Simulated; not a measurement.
**SnSb, one cell by several methods**

```
Sn Sb
1.0
     2.15341    1.24327    3.57375
    -2.15341    1.24327    3.57375
     0.00000   -2.48655    3.57375
Sn Sb
1 1
Direct
  0.00000 0.00000 0.00000
  0.50000 0.50000 0.50000
```

Atoms are numbered in the order listed.

The cell is COD entry 9013158, as deposited and not checked against the literature; nothing was relaxed. It is an old determination, and later ones may differ.

No spin–orbit coupling, which matters for the heavy atoms here.

Methods: DFT, PBE, PAW with the program's default frozen-core files, scalar-relativistic; DFT, PBE, all-electron PAW with datasets made for the crystal, scalar-relativistic; DFT, PBE, all-electron LAPW, scalar-relativistic.

For PAW: a Γ-centred 12×12×12 k mesh, Fermi–Dirac smearing of 0.05 eV, cutoff 420 eV, no spin polarisation. The crystal-made all-electron datasets (AE datasets) take a cutoff of 240 eV at this cell. LAPW targets a basis error of 0.5 meV/atom. The runs share mesh, smearing and spin set-up. Plane-wave (PAW) pressures include the program's estimate of the Pulay term.

Stress and pressure are positive in compression.

No spin–orbit coupling: at heavy atoms the gradients can be off by tens of per cent for that reason.

In a metal, gradients converge slowly with the k mesh: the values move by tens of per cent from one mesh to another, at times in sign, so only the comparison on one mesh counts.

Levels count from the Fermi level.

```
                             quantity     PAW  AE datasets    LAPW
                       pressure (GPa)    1.75         1.76    1.76
                      stress xx (GPa)    1.89         1.89    1.89
                      stress zz (GPa)    1.49         1.49    1.49
      highest filled level at S0 (eV)  -1.705       -1.705  -1.705
        lowest empty level at S0 (eV)   4.462        4.462   4.462
       highest filled level at Γ (eV)  -0.746       -0.746  -0.746
         lowest empty level at Γ (eV)   4.538        4.537   4.537
      highest filled level at S2 (eV)  -1.705       -1.705  -1.705
        lowest empty level at S2 (eV)   4.462        4.462   4.462
field gradient Vzz at Sb2 (10²¹ V/m²)    0.56         0.55       –
```

PAW's pressure differs from the LAPW value by about 0.01 GPa or less. Datasets made for the crystal and LAPW share parts of one code, so their agreement isn't an independent check.

Time and hardware: 3 timed runs behind this (inputs of 2 atoms) needed 25 to 71 s of wall time each, on one thread (processor not recorded). The program was a development build.
